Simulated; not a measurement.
Computed with DFT PBEsol, scalar-relativistic, plane waves, PAW. All cells share a 420 eV cutoff and Γ-centred k meshes spaced at most 0.3 Å⁻¹ (0.19 for metals, 2π included).

All energies are static (0 K, no zero-point motion). Only the structures computed here compete, so a lower one can exist. For metals, differences of a few meV/atom aren't resolved. No run is spin-polarised.

17 distinct structures were compared, and only named types are asked about.

Task: Which is lower for Sc, the simple hexagonal or the beta-tungsten (A15) structure, and by how much?

Result: The beta-tungsten (A15) structure, by 178 meV/atom. It takes 24.4 Å³/atom against 24.0.

Task: Which is lower for Sc, the omega or the bcc structure, and by how much?

Result: The omega structure, by 54 meV/atom. It takes 23.5 Å³/atom against 23.8.

Task: Which is lower for Sc, the simple hexagonal or the omega structure, and by how much?

Result: The omega structure, by 374 meV/atom. It takes 23.5 Å³/atom against 24.0.

Time and hardware: 30 of the runs behind this (PBEsol cell relaxation) took 1.8 s to 5.6 min of wall time each (median 38 s), on 1 to 4 threads of Intel Xeon 6975P-C (Granite Rapids) or Intel Xeon Platinum 8259CL (Skylake/Cascade Lake), where recorded. Some hosts were shared, and the program was a development build.
